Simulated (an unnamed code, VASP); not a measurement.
# AlSi53N72 (Al_Si) in two plane-wave programs, part 2 of 2

Aim: how closely do two programs agree when they are given the same cell, functional and k mesh? Of the first pair: The structure shown is the start of the unnamed-code relaxation below; VASP solves that cell, so the two are compared at the walk's first step.

VASP 6.6.1 and the unnamed code.

So far: The structure; the unnamed code: relaxation, PBEsol.

### 3. VASP: single point, PBEsol, start cell, pair 1

Level of this step: PBEsol, spin-polarised from a ferromagnetic start; plane waves and PAW (Si, N, Al) (VASP).

The same cell, functional and mesh now go to VASP, with its own data sets.

Lines of VASP's logs that name or quote its potential files are left out.

The input, INCAR:

```
SYSTEM = AlSi53N72
PREC = Accurate
ENCUT = 520
EDIFF = 1E-06
NELM = 200
ISMEAR = 0
SIGMA = 0.01
LREAL = Auto
ALGO = Normal
GGA = PS
NBANDS = 384
ISPIN = 2
MAGMOM = -0 -0 -0 -0 -0 -0 -0 -0 -0 -0 -0 -0 -0 -0 -0 -0 -0 -0 -0 -0 -0 -0 -0 -0 -0 -0 -0 -0 -0 -0 -0 -0 -0 -0 -0 -0 -0 -0 -0 -0 -0 -0 -0 -0 -0 -0 -0 -0 -0 -0 -0 -0 -0 0.01 0.07 0 0.02 0.01 0.02 0.01 0 0 0 0.01 0 0 0.01 0 0.01 0.01 0 0.01 0 0 0 0.01 0 0.01 0.1 0 0.02 0.01 0.01 0.02 0 0.01 0 0.02 0 0.01 0.01 0 0 0.01 0.01 0.01 0 0.01 0 0.01 0 0.01 0.07 0.01 0.02 0.01 0.02 0.01 0 0 0 0.02 0 0.01 0.01 0 0 0 0 0.01 0 0.01 0 0.01 0 -0
LORBIT = 11
LWAVE = .FALSE.
LCHARG = .FALSE.
ISIF = 2
ISYM = 0
NUPDOWN = 1
LASPH = .TRUE.
GGA_COMPAT = .FALSE.
NCORE = 4
```

The input, POSCAR:

```
AlSi53N72
1.0
   11.4366858822      6.6029736727      0.0000000000
  -11.4366858822      6.6029736727      0.0000000000
    0.0000000000      0.0000000000      8.7307673276
Si N Al
53 72 1
Direct
    0.0165484244      0.8039531055      0.2461346087
    0.3491390161      0.4700103957      0.2477387060
[... 7 atom lines left out ...]
    0.1932932454      0.2166273653      0.2506691472
[... 3 atom lines left out ...]
    0.4507693277      0.3144587727      0.2472193931
[... 7 atom lines left out ...]
    0.5486149971      0.6845787734      0.4191247874
[... 1 atom line left out ...]
    0.1380125440      0.4511806276      0.4120973409
[... 2 atom lines left out ...]
    0.1973400662      0.2164728816      0.5823107877
    0.5308313174      0.8828494668      0.5822157216
[... 1 atom line left out ...]
    0.1182083719      0.6467254670      0.5881993881
    0.4524463949      0.3108943739      0.5791030513
[... 2 atom lines left out ...]
    0.6470399227      0.5233350300      0.4140906365
    0.9786319670      0.1893690553      0.4187232190
[... 1 atom line left out ...]
    0.3524997460      0.4754481258      0.9210829585
[... 2 atom lines left out ...]
    0.5504203680      0.6888132570      0.7516128599
[... 1 atom line left out ...]
    0.1417584430      0.4580378300      0.7491997845
[... 2 atom lines left out ...]
    0.1935173870      0.2094116768      0.9185727553
[... 3 atom lines left out ...]
    0.4527532564      0.3114822609      0.9118481459
[... 2 atom lines left out ...]
    0.6444233973      0.5224985657      0.7492638109
    0.9831500087      0.1945913220      0.7454534929
[... 1 atom line left out ...]
    0.3311649648      0.3289741204      0.2504358343
[... 4 atom lines left out ...]
    0.2155833906      0.4563308438      0.2546250423
[... 3 atom lines left out ...]
    0.4211648032      0.5481486179      0.0805826079
[... 5 atom lines left out ...]
    0.5455076065      0.7574941055      0.2449813309
[... 5 atom lines left out ...]
    0.5767480687      0.4513317536      0.2547973066
[... 2 atom lines left out ...]
    0.3330095341      0.3367355261      0.5814480915
[... 1 atom line left out ...]
    0.0026835821      0.3323660652      0.4195375804
[... 1 atom line left out ...]
    0.6624338655      0.6648865865      0.4180066726
    0.2165414099      0.4569157656      0.5796703554
[... 3 atom lines left out ...]
    0.4279482100      0.5491055115      0.4162219498
[... 1 atom line left out ...]
    0.1194282432      0.5764374724      0.4166836503
    0.4573698814      0.2453220010      0.4117737726
[... 1 atom line left out ...]
    0.2097434074      0.0868702242      0.5863666741
    0.5462378165      0.7554614521      0.5843573432
[... 1 atom line left out ...]
    0.1183412301      0.2102947917      0.4114905214
[... 3 atom lines left out ...]
    0.5745392417      0.4537436709      0.5880093705
[... 2 atom lines left out ...]
    0.3308432963      0.3350872705      0.9179243587
[... 1 atom line left out ...]
    0.9989393746      0.3313928527      0.7448699245
[... 1 atom line left out ...]
    0.6629333430      0.6662920083      0.7519462785
    0.2136902992      0.4604103743      0.9172413718
[... 3 atom lines left out ...]
    0.4222649603      0.5495792902      0.7515883489
[... 1 atom line left out ...]
    0.1253025468      0.5787506920      0.7453749202
    0.4563163162      0.2447288839      0.7449396778
[... 2 atom lines left out ...]
    0.5464224610      0.7563108871      0.9194584736
[... 1 atom line left out ...]
    0.1173821349      0.2095937258      0.7454181008
[... 3 atom lines left out ...]
    0.5730012102      0.4491768773      0.9173627815
[... 1 atom line left out ...]
    0.3553089173      0.4772735331      0.5853753523
```

The input, KPOINTS:

```
Points of the shifted mesh
1
Reciprocal
 0.2500000000  0.2500000000  0.2500000000 1
```

PAW data sets: Si, N and Al (PBE family, release 64).

The run is started by

```console
$ mpirun -np 16 vasp_std
```

Numbers of over 12 decimals in the logs are rounded to 6 here.

The program printed:

```text
[banner, memory and clock lines left out]
running   16 mpi-ranks, on    1 nodes
[...]
|                                                                             |
|               ----> ADVICE to this user running VASP <----                  |
|                                                                             |
|     You enforced a specific xc type in the INCAR file but a different       |
|     [... a line on the potential file left out ...]
|     I HOPE YOU KNOW WHAT YOU ARE DOING!                                     |
|                                                                             |

 LDA part: xc-table for (Slater+PW92), standard interpolation
 POSCAR, INCAR and KPOINTS ok, starting setup
[...]
entering main loop
       N       E                     dE             d eps       ncg     rms          rms(c)
DAV:   1     0.269756390770E+04    0.26976E+04   -0.28350E+05  1544   0.139E+03
DAV:   2    -0.952846060171E+03   -0.36504E+04   -0.35012E+04  1888   0.299E+02
DAV:   3    -0.121277389559E+04   -0.25993E+03   -0.25769E+03  1872   0.819E+01
DAV:   4    -0.121850540188E+04   -0.57315E+01   -0.57089E+01  1952   0.125E+01
[...]
DAV:  22    -0.107448813673E+04   -0.13817E-04   -0.22738E-05  1816   0.747E-03    0.270E-02
DAV:  23    -0.107448813877E+04   -0.20452E-05   -0.11805E-05  1568   0.445E-03    0.105E-02
DAV:  24    -0.107448813975E+04   -0.97684E-06   -0.16951E-06  1248   0.232E-03
   1 F= -.10744881E+04 E0= -.10744859E+04  d E =-.440876E-02  mag=     1.0000
```

From OUTCAR (step 3):

```text
 magnetization (x)
# of ion       s       p       d       tot
------------------------------------------
    1       -0.000   0.000   0.000   0.000
    2       -0.001  -0.001   0.000  -0.002
    3       -0.000   0.000   0.000   0.000
    4       -0.000  -0.000   0.000  -0.000
    5       -0.000  -0.000   0.000  -0.001
    6       -0.000  -0.000   0.000  -0.000
[...]
124        0.000   0.004   0.000   0.004
  125        0.000   0.004   0.000   0.004
  126       -0.001  -0.002   0.000  -0.003
--------------------------------------------------
tot          0.010   0.682   0.000   0.692
```

The run ends at a pressure of 2.13 GPa, with forces up to 5.0 eV/Å.

### 4. Differences

Known differences besides the potentials themselves: VASP starts from the moments at which the unnamed code ended; fixed occupations in the unnamed code, narrow Gaussian smearing in VASP; the cutoff is 420 eV in the unnamed code and 520 eV in VASP (PREC = Accurate, projectors in real space); the unnamed code makes its cores anew for this functional, VASP keeps those of its PBE data sets. Total energies have different zeros and are not compared.

Forces on 10 of the 126 atoms, those with the largest forces and the largest differences (eV/Å; atoms numbered as in POSCAR):

```
atom        unnamed x, y, z           VASP x, y, z
 Si2    0.904, 2.843, 1.497    0.965, 2.815, 1.511
Si27  0.077, -0.680, -0.341  0.079, -0.752, -0.349
Si37  -0.339, 0.400, -2.688  -0.268, 0.321, -2.678
Si49  -1.128, -0.313, 0.802  -1.188, -0.344, 0.819
 N79  4.102, -1.886, -0.043  4.093, -1.841, -0.039
 N83   3.311, 2.043, -0.080   3.317, 2.046, -0.080
 N84  -4.176, -2.729, 0.339  -4.184, -2.737, 0.346
 N88  0.058, -0.350, -3.220  0.054, -0.339, -3.236
N107    3.157, 1.791, 0.000    3.164, 1.791, 0.002
N112    0.144, 1.997, 3.543    0.134, 2.022, 3.550
```

The forces differ by 16 meV/Å r.m.s., which is 1.3 % of the r.m.s. force of 1.200 eV/Å (both taken over all components). Moments aren't recorded for both runs of this pair, so they may hold unlike magnetic states.

### 5. The unnamed code: relaxation, PBEsol

This run makes the geometry at which the two programs are then compared.

The structure compared here is the end of the unnamed-code relaxation.

This is the run of step 2 again, met here at its other cell.

### 6. VASP: single point, PBEsol, relaxed atoms in a fixed cell, pair 2

The same cell, functional and mesh now go to VASP, with its own data sets.

INCAR is that of step 3.

The input, POSCAR:

```
AlSi53N72
1.0
   11.4366858800      6.6029736700      0.0000000000
  -11.4366858800      6.6029736700      0.0000000000
    0.0000000000      0.0000000000      8.7307673300
Si N Al
53 72 1
Direct
    0.0195098187      0.8066321255      0.2493474004
    0.3536246961      0.4761939084      0.2495118379
[... 7 atom lines left out ...]
    0.1932850391      0.2129885085      0.2502276703
[... 3 atom lines left out ...]
    0.4546735732      0.3144154695      0.2502197283
[... 7 atom lines left out ...]
    0.5473849056      0.6872618575      0.4142753361
[... 1 atom line left out ...]
    0.1387976756      0.4538007603      0.4173342647
[... 2 atom lines left out ...]
    0.1927073585      0.2103368391      0.5831800382
    0.5272041994      0.8791774834      0.5829905352
[... 1 atom line left out ...]
    0.1200869473      0.6467529613      0.5831309637
    0.4543657521      0.3125907122      0.5833536649
[... 2 atom lines left out ...]
    0.6468829108      0.5276794152      0.4166956857
    0.9803461075      0.1937732574      0.4163310672
[... 1 atom line left out ...]
    0.3535844651      0.4761496053      0.9163528656
[... 2 atom lines left out ...]
    0.5473165698      0.6872283491      0.7515373030
[... 1 atom line left out ...]
    0.1387706813      0.4537778026      0.7488004986
[... 2 atom lines left out ...]
    0.1932197994      0.2129275476      0.9160794340
[... 3 atom lines left out ...]
    0.4546612303      0.3143933855      0.9163861783
[... 2 atom lines left out ...]
    0.6468516973      0.5276780990      0.7497694994
    0.9803434501      0.1937392307      0.7501369621
[... 1 atom line left out ...]
    0.3337091599      0.3342404132      0.2496121695
[... 4 atom lines left out ...]
    0.2123468910      0.4558046274      0.2499110834
[... 3 atom lines left out ...]
    0.4231625232      0.5482014206      0.0829007113
[... 5 atom lines left out ...]
    0.5475641268      0.7607950826      0.2483557665
[... 5 atom lines left out ...]
    0.5771721742      0.4533751883      0.2497856349
[... 2 atom lines left out ...]
    0.3322843884      0.3257367971      0.5832241577
[... 1 atom line left out ...]
    0.9983844569      0.3328504362      0.4140675055
[... 1 atom line left out ...]
    0.6685913308      0.6682520228      0.4165669844
    0.2071520063      0.4553558938      0.5830589734
[... 3 atom lines left out ...]
    0.4285469149      0.5507148900      0.4068003374
[... 1 atom line left out ...]
    0.1214993359      0.5764124723      0.4155363296
    0.4582733601      0.2430470139      0.4157980639
[... 1 atom line left out ...]
    0.2066703569      0.0860577174      0.5831661820
    0.5450131233      0.7575609475      0.5828954957
[... 1 atom line left out ...]
    0.1192925934      0.2092422062      0.4165610309
[... 3 atom lines left out ...]
    0.5760746242      0.4533685732      0.5832297475
[... 2 atom lines left out ...]
    0.3336308328      0.3341479740      0.9166392961
[... 1 atom line left out ...]
    0.9983539786      0.3328198371      0.7521637882
[... 1 atom line left out ...]
    0.6685622742      0.6682620497      0.7496594074
    0.2123185074      0.4557680740      0.9161829571
[... 3 atom lines left out ...]
    0.4285543825      0.5506713025      0.7590655027
[... 1 atom line left out ...]
    0.1214632556      0.5763686109      0.7506740946
    0.4583913118      0.2430985274      0.7508727525
[... 2 atom lines left out ...]
    0.5476286592      0.7608173929      0.9174508643
[... 1 atom line left out ...]
    0.1192449120      0.2092124893      0.7498181636
[... 3 atom lines left out ...]
    0.5771488657      0.4533745443      0.9167469356
[... 1 atom line left out ...]
    0.3549643073      0.4752116232      0.5829511510
```

KPOINTS is that of step 3.

The run is started by

```console
$ mpirun -np 16 vasp_std
```

The program printed:

```text
[banner, memory and clock lines left out]
running   16 mpi-ranks, on    1 nodes
[...]
[... a notice as in an earlier step ...]

 LDA part: xc-table for (Slater+PW92), standard interpolation
 POSCAR, INCAR and KPOINTS ok, starting setup
[...]
entering main loop
       N       E                     dE             d eps       ncg     rms          rms(c)
DAV:   1     0.269416814475E+04    0.26942E+04   -0.28344E+05  1544   0.139E+03
DAV:   2    -0.954490883170E+03   -0.36487E+04   -0.34990E+04  1880   0.299E+02
DAV:   3    -0.121624124459E+04   -0.26175E+03   -0.25952E+03  1872   0.820E+01
DAV:   4    -0.122204187360E+04   -0.58006E+01   -0.57763E+01  1920   0.125E+01
[...]
DAV:  21    -0.108027043686E+04   -0.58699E-05   -0.20658E-05  1664   0.518E-03    0.975E-03
DAV:  22    -0.108027043836E+04   -0.14985E-05   -0.32203E-06  1496   0.299E-03    0.597E-03
DAV:  23    -0.108027043855E+04   -0.18308E-06   -0.39217E-07  1056   0.120E-03
   1 F= -.10802704E+04 E0= -.10802704E+04  d E =-.258919E-05  mag=     1.0000
```

From OUTCAR (step 6):

```text
 magnetization (x)
# of ion       s       p       d       tot
------------------------------------------
    1       -0.000  -0.000   0.000  -0.000
    2       -0.001  -0.001   0.000  -0.002
    3       -0.000  -0.000   0.000  -0.000
    4       -0.000  -0.000   0.000  -0.000
    5       -0.000  -0.000   0.000  -0.001
    6       -0.000  -0.000   0.000  -0.000
[...]
124        0.000   0.006   0.000   0.006
  125       -0.000   0.002   0.000   0.002
  126       -0.001  -0.001   0.000  -0.002
--------------------------------------------------
tot          0.007   0.695   0.000   0.702
```

The run ends at a pressure of 1.09 GPa, with forces up to 0.036 eV/Å.

### 7. Comparison

What differs besides the data sets and the points named for the pairs above, as far as they apply: site moments are counted in spheres of each program's own size. Total energies have different zeros and are not compared.

The two programs side by side:

```
                             quantity  unnamed  VASP  difference
total moment, fixed by the input (μB)    1.00  1.00        0.00
                   moment on N79 (μB)    0.10  0.11       -0.01
                  moment on N103 (μB)    0.07  0.07        0.00
                   moment on N55 (μB)    0.07  0.07        0.00
```

The largest component of a force difference here is 24 meV/Å.

### 8. Summary of results

```json
{
 "r.m.s. force difference (single point, PBEsol, start cell, pair 1)": "1.3 % of the r.m.s. force",
 "difference in moment on N79 (single point, PBEsol, relaxed atoms in a fixed cell, pair 2)": "-0.0060 μB"
}
```

The r.m.s. force difference is 1.3 % of the r.m.s. force (single point, PBEsol, start cell, pair 1), within the 3 % picked in this series as the mark of a large difference. How closely two codes agree says nothing of how well the functional describes the real material.

[Lines on the potential files, build, host, timing and source positions are cut from VASP's logs without a mark.]

[Logs are printed without paths, hosts, clocks, repeated set-up lines and the standing remarks that a program may print on its own settings, such as how far it seeks lower states.]

[Hosts, paths, dates, database ids (printed as entryN), source tags and the programs' standing remarks are cut or masked in the printed files.]

[VASP runs that did not converge can be left out without a line of their own.]
